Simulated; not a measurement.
## ZrB2: the effect of functional

The system is ZrB2.

```xyz
3
Lattice="3.2117 0.0000 0.0000 -1.6059 2.7814 0.0000 0.0000 0.0000 3.5795" Properties=species:S:1:pos:R:3 pbc="T T T"
Zr    0.0000    0.0000    0.0000
B     1.6059    0.9271    1.7897
B     0.0000    1.8543    1.7897
```

The cell isn't the ideal one: volume scaled by 1.04.

Alike in all runs:

* Program: an electronic-structure code
* Task: single point
* Potentials or basis: all-electron LAPW, scalar-relativistic
* Basis error allowed: 0.002 eV/atom
* k mesh: 10 × 10 × 8
* Occupations: fermi-dirac, width 0.05 eV
* Spin: no spin polarisation

```csv
functional,cutoff,pressure (GPa)
LDA,251 eV (chosen from the basis error),-17.0
PBEsol,248 eV (chosen from the basis error),?
r2SCAN,248 eV (chosen from the basis error),-8.2
```

What does the run with functional PBEsol give?

Pressure -12.6 GPa.

Time and hardware: 3 timed runs behind this (inputs of 3 atoms) needed 5.2 to 6.3 s of wall time each, on 2 threads of Arm Neoverse V1 or Arm Neoverse V2. The hosts were shared with other jobs. The program was a development build.
